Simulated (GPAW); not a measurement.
# LiHPd (P4/mmm) in GPAW: band structure with LDA

Aim: the band structure of LiHPd with LDA.

All numbers are computed with GPAW 26.7.0; they aren't measurements. Logs are shortened: lines on timing, memory, paths and dates and some standing lists are left out, and cuts for length are marked. The log counts tension as positive stress, the text compression.

### 1 The structure

Symmetry: P4/mmm, No. 123, tetragonal system. Conventional cell: a = 2.779 Å, b = 2.779 Å, c = 3.904 Å, α = 90.00°, β = 90.00°, γ = 90.00°. Around Pd (site symmetry 4/mmm) lie 4 H at 1.97 Å. Li (site symmetry 4/mmm) has 2 H at 1.95 Å as nearest neighbours. H (site symmetry 4/mmm) is surrounded by 2 Li at 1.95 Å and 4 Pd at 1.97 Å.

The cell comes from a database or a generator and needn't be the stable form of this composition.

### 2 Band structure, LDA, non-collinear spin, zero start, spin-orbit coupling

The input, run.py:

```python
from ase.dft.bandgap import bandgap
from ase.io import write
from ase.spacegroup import crystal
from ase.parallel import parprint
from gpaw import GPAW, PW

# Pd 1a
# Li 1d
# H 1c
atoms = crystal(['Pd', 'Li', 'H'],
                basis=[[0.0, 0.0, 0.0],
                       [0.5, 0.5, 0.5],
                       [0.5, 0.5, 0.0]],
                spacegroup=123, setting=1,  # P4/mmm
                cellpar=[2.7794667, 2.7794667, 3.90431543, 90.0, 90.0, 90.0],
                primitive_cell=True)

calc = GPAW(mode=PW(800),
            xc='LDA',
            kpts={'size': (4, 4, 3), 'gamma': True},
            occupations={'name': 'fermi-dirac', 'width': 0.05},
            magmoms=[[0.0, 0.0, 0.0], [0.0, 0.0, 0.0], [0.0, 0.0, 0.0]],
            soc=True,
            symmetry='off',
            nbands=34,
            convergence={'density': 1e-05, 'energy': 1e-05},
            maxiter=150,
            txt='gpaw.txt')
atoms.calc = calc
energy = atoms.get_potential_energy()
forces = atoms.get_forces()
calc.write('gs.gpw')
write('result.traj', atoms)
parprint(f'Energy: {energy:.6f} eV')
parprint('Forces (eV/A):')
parprint(forces.round(4))
parprint('Moments:')
parprint(calc.get_non_collinear_magnetic_moments().round(3))
parprint('Fermi level:', round(calc.get_fermi_level(), 4), 'eV')
parprint(f'Gap: {bandgap(calc)[0]:.4f} eV, direct: {bandgap(calc, direct=True)[0]:.4f} eV')

path = atoms.cell.bandpath('GXMGZRAZ,XR,MA', npoints=100, eps=1e-4)
bs_calc = calc.fixed_density(kpts=path, symmetry='off', nbands=54,
                             convergence={'bands': 'CBM+6.0', 'eigenstates': 1e-6}, txt='bands.txt')
bs = bs_calc.band_structure()
bs.write('bs.json')
parprint(f'Gap on the path: {bandgap(bs_calc)[0]:.4f} eV')
```

Potentials or basis: the program's PAW data sets (release 1.2.1) made for this functional, pw.

Launch:

```console
> OMP_NUM_THREADS=1 mpirun -n 4 gpaw python run.py
```

gpaw.txt:

```text
__  _  _
 | _ |_)|_||  |
 |__||  | ||/\| - 26.7.0

Input parameters:
  mode=PW(ecut=800.0),
  convergence={'density': 1e-05, 'energy': 1e-05},
  kpts=MonkhorstPack(size=(4, 4, 3), gamma=True),
  magmoms=array([[0., 0., 0.],
         [0., 0., 0.],
         [0., 0., 0.]]),
  maxiter=150,
  nbands=34,
  occupations=Occupations(name='fermi-dirac', width=0.05),
  soc=True,
  symmetry=Symmetry(point_group=False, time_reversal=False),
  xc=XC(name='LDA')

Diagonalizing LCAO Hamiltonian
Converting LCAO to pw mode
   .------.
  /|      |
 * |      |
 | |      |
 | | Li   |
 | .------.
 |/  H   /
 Pd-----*

Atoms  # Å, Bohr magnetons
|   | symbol |        x |        y |        z |    initial magnetic moments |
|---|--------|----------|----------|----------|-----------------------------|
| 0 |     Pd | 0.000000 | 0.000000 | 0.000000 | ( 0.0000,  0.0000,  0.0000) |
| 1 |     Li | 1.389733 | 1.389733 | 1.952158 | ( 0.0000,  0.0000,  0.0000) |
| 2 |      H | 1.389733 | 1.389733 | 0.000000 | ( 0.0000,  0.0000,  0.0000) |

Unit cell  # Å
| periodic |        x |        y |        z |  lengths |    angles |
|----------|----------|----------|----------|----------|-----------|
|      yes | 2.779467 | 0.000000 | 0.000000 | 2.779467 | 90.000000 |
|      yes | 0.000000 | 2.779467 | 0.000000 | 2.779467 | 90.000000 |
|      yes | 0.000000 | 0.000000 | 3.904315 | 3.904315 | 90.000000 |

Number of symmetries: 1
Symmetry operations  # r_c * U_cc + t_c -> r_c
|   | kind |            matrix            |
|---|------|------------------------------|
| 0 |  E   |  1, 0, 0,  0, 1, 0,  0, 0, 1 |

BZ-sampling:
  Number of BZ points: 48
  Number of IBZ points: 48

  Monkhorst-Pack size: [4, 4, 3]
  Monkhorst-Pack shift: [0.125, 0.125, 0.0]

K-points  # in reciprocal-cell coordinates
|     |                                coordinates |     weight |
|-----|--------------------------------------------|------------|
|   0 | ( -0.25000000,  -0.25000000,  -0.33333333) | 0.02083333 |
|   1 | ( -0.25000000,  -0.25000000,   0.00000000) | 0.02083333 |
|   2 | ( -0.25000000,  -0.25000000,   0.33333333) | 0.02083333 |
|   3 | ( -0.25000000,   0.00000000,  -0.33333333) | 0.02083333 |
|   4 | ( -0.25000000,   0.00000000,   0.00000000) | 0.02083333 |
|   5 | ( -0.25000000,   0.00000000,   0.33333333) | 0.02083333 |
|   6 | ( -0.25000000,   0.25000000,  -0.33333333) | 0.02083333 |
|   7 | ( -0.25000000,   0.25000000,   0.00000000) | 0.02083333 |
|   8 | ( -0.25000000,   0.25000000,   0.33333333) | 0.02083333 |
|   9 | ( -0.25000000,   0.50000000,  -0.33333333) | 0.02083333 |
| ... |                                            |            |
|  47 | (  0.50000000,   0.50000000,   0.33333333) | 0.02083333 |

Plane wave coefficients: 1572
Cutoff: 800.0 eV

Spin-components: 4 (non-collinear spins)
Bands:           68
Projectors:      12
Spin-degeneracy: 1
Datatype:        complex128

Parallelization:
  kpt:    4
  domain: 1
  band:   1

Density:
  Valence electrons: 18.0
  Components: 4
  Grid points: [20 20 27]
  Charge: 0.0  # |e|

Potential:
  Grid points: [20 20 27]

species:
  Pd:
    name:    Palladium
    Z:       46.0
    valence: 16
    core:    30
    charge:  0.0  # [|e|]
    compensation charges:
      type: gauss
      rc: 0.38  # [Å]
      lmax: 2
    cutoffs:
      filter: 2.38  # [Å]
      core: 2.28  # [Å]
    projectors
    | kind |    occ | energy [eV] | rcut [Å] |
    |------|--------|-------------|----------|
    |   5s |  0.000 |      -3.604 |    1.228 |
    |   4p |  6.000 |     -51.371 |    1.360 |
    |   5p |  0.000 |      -0.356 |    1.360 |
    |   4d | 10.000 |      -4.308 |    1.228 |
    |    s |        |      23.607 |    1.228 |
    |    d |        |      22.904 |    1.228 |

    Using partial waves for Pd as LCAO basis

  Li:
    name:    Lithium
    Z:       3.0
    valence: 1
    core:    2
    charge:  0.0  # [|e|]
    compensation charges:
      type: gauss
      rc: 0.33  # [Å]
      lmax: 2
    cutoffs:
      filter: 1.91  # [Å]
      core: 2.55  # [Å]
    projectors
    | kind |    occ | energy [eV] | rcut [Å] |
    |------|--------|-------------|----------|
    |   2s |  1.000 |      -2.874 |    1.058 |
    |   2p |  0.000 |      -1.126 |    1.058 |
    |    s |        |      24.338 |    1.058 |

    Using partial waves for Li as LCAO basis

  H:
    name:    Hydrogen
    Z:       1.0
    valence: 1
    core:    0
    charge:  0.0  # [|e|]
    compensation charges:
      type: gauss
      rc: 0.15  # [Å]
      lmax: 2
    cutoffs:
      filter: 0.85  # [Å]
      core: 0.53  # [Å]
    projectors
    | kind |    occ | energy [eV] | rcut [Å] |
    |------|--------|-------------|----------|
    |   1s |  1.000 |      -6.353 |    0.476 |
    |    s |        |      20.858 |    0.476 |
    |    p |        |       0.000 |    0.476 |

    Using partial waves for H as LCAO basis

Reference energy: -137309.815852  # eV

eigensolver:
  PPCG
  Converge bands: occupied
  niter=2

density mixing:
  MSR1-Mixer
  Pratt-step length: 0.05
  Maximum mixing coefficient: 0.75
  Old densities: 10
  SVD Regularization: 0.005
  Good broyden scale: 1.0
  Trust region scale: 1.0
  Backstep threshold: 4.0
  History deletion threshold: 6.0
  Fourier metric: weight=20.0, sigma=0.015

occupation numbers:
  Fermi-Dirac:
    width: 0.0500  # eV

poisson solver:
  ecut: 6400.0  # eV

xc functional:
  name: None

convergence criteria:
- Maximum integral of absolute [dens]ity change: 1e-05 electrons / valence electron
- Maximum [total energy] change in last 3 cyles: 1e-05 eV / valence electron
- Maximum integral of absolute [eigenst]ate change: 4e-08 eV^2 / valence electron
maximum number of iterations: 150

SCF iterations
|iter     | |      energy | eigst |  dens |
|---------|-|-------------|-------|-------|
|iter:   1| |  -15.293160 | +0.91 |       | +0.0,+0.0,+0.0|
|iter:   2| |  -14.587135 | -0.83 | -0.75 | +0.0,+0.0,+0.0|
|iter:   3| |  -16.197243 | -0.74 | -0.80 | -0.0,-0.0,-0.0|
|iter:   4| |  -12.233410 | -1.27 | -0.77 | -0.0,-0.0,-0.0|
|iter:   5| |  -12.101306 | -2.69 | -1.48 | -0.0,-0.0,-0.0|
|iter:   6| |  -12.090709 | -4.25 | -2.17 | -0.0,-0.0,-0.0|
|iter:   7| |  -12.089882 | -5.28 | -2.69 | -0.0,-0.0,-0.0|
|iter:   8| |  -12.089890 | -5.89 | -3.06 | -0.0,+0.0,-0.0|
|iter:   9| |  -12.089873c| -7.62c| -3.73 | -0.0,+0.0,-0.0|
|iter:  10| |  -12.089864c| -8.45c| -4.12 | -0.0,+0.0,-0.0|
|iter:  11| |  -12.089863c| -8.79c| -4.79 | -0.0,+0.0,-0.0|
|iter:  12| |  -12.089863c| -9.05c| -5.11c| -0.0,+0.0,-0.0|

Converged in 12 steps
Energy contributions relative to reference atoms: (reference = -137309.815852)

Energy contributions:
  Kinetic:           3.305572
  Coulomb:          -7.342046
  Zero:             -0.198421
  External:          0.000000
  Xc:               -7.608522
  Entropy:          -0.007883
  Spinorbit:        -0.242504
  ----------------------------
  Free energy:     -12.093805
  Extrapolated:    -12.089863

dipole moment: (-8.289395, -8.289395, -13.568186)  # |e|*Ang

Total magnetic moment: (-0.000009, 0.000001, -0.000027)

Local magnetic moments
|         x |         y |         z |
|-----------|-----------|-----------|
| -0.000001 |  0.000000 | -0.000002 |  # Pd   0
| -0.000002 |  0.000000 | -0.000005 |  # Li   1
| -0.000000 | -0.000000 | -0.000000 |  # H    2

Fermi level: 5.894
Eigenvalues  # (at kpt = [-0.250, -0.250, -0.333])
| band index |      eig [eV] | occ [0-1] |
|------------|---------------|-----------|
|          0 |       -47.789 |     1.000 |
|        ... |               |           |
|         10 |         2.420 |     1.000 |
|         11 |         2.420 |     1.000 |
|         12 |         2.774 |     1.000 |
|         13 |         2.774 |     1.000 |
|         14 |         3.037 |     1.000 |
|         15 |         3.037 |     1.000 |
[... 8 lines left out ...]
|         24 |        16.379 |     0.000 |
|         25 |        16.379 |     0.000 |
|        ... |               |           |
|         67 |        48.608 |     0.000 |

No gap
No difference between direct/indirect transitions

Forces  # eV/Ang
|        x |        y |        z |
|----------|----------|----------|
| -0.00000 | -0.00000 | -0.00001 |  # Pd   0
| -0.00000 | -0.00000 |  0.00000 |  # Li   1
| -0.00000 | -0.00000 | -0.00000 |  # H    2

# Writing to gs.gpw (mode='')
```

It took 4.3 min on 4 MPI ranks of Intel Xeon Platinum 8259CL at 2.50GHz (Skylake/Cascade Lake), shared host; peak memory 0.42 GiB.

What came out:

```
Free energy             : -12.0938 eV
Band gap along the path : none (metal or under the smearing width)
Net moment              : 0.00 μB per cell
```

Levels at the corners of the path, in eV from the Fermi level:
```tsv
point	band 16	band 17	band 18	band 19	band 20	band 21
Γ	-2.03	-1.54	-1.54	1.26	1.26	5.55
X	-2.99	-1.88	-1.88	0.98	0.98	6.55
M	-0.58	1.31	1.31	1.56	1.56	4.81
Γ	-2.03	-1.54	-1.54	1.26	1.26	5.55
Z	-2.21	-2.16	-2.16	-1.55	-1.55	10.31
R	-2.17	-1.89	-1.89	-0.26	-0.26	3.15
A	-0.58	4.03	4.03	4.49	4.49	4.54
Z	-2.21	-2.16	-2.16	-1.55	-1.55	10.31
X	-2.99	-1.88	-1.88	0.98	0.98	6.55
R	-2.17	-1.89	-1.89	-0.26	-0.26	3.15
M	-0.58	1.31	1.31	1.56	1.56	4.81
A	-0.58	4.03	4.03	4.49	4.49	4.54
```

Moments on the atoms (μB; x, y, z):
```
Pd  0.00 0.00 0.00
Li  0.00 0.00 0.00
H   0.00 0.00 0.00
```

Caveat: the k mesh is coarse (spacing up to 0.57 Å⁻¹), so the values aren't converged; this program's spin-orbit splittings come out too wide for heavy elements.
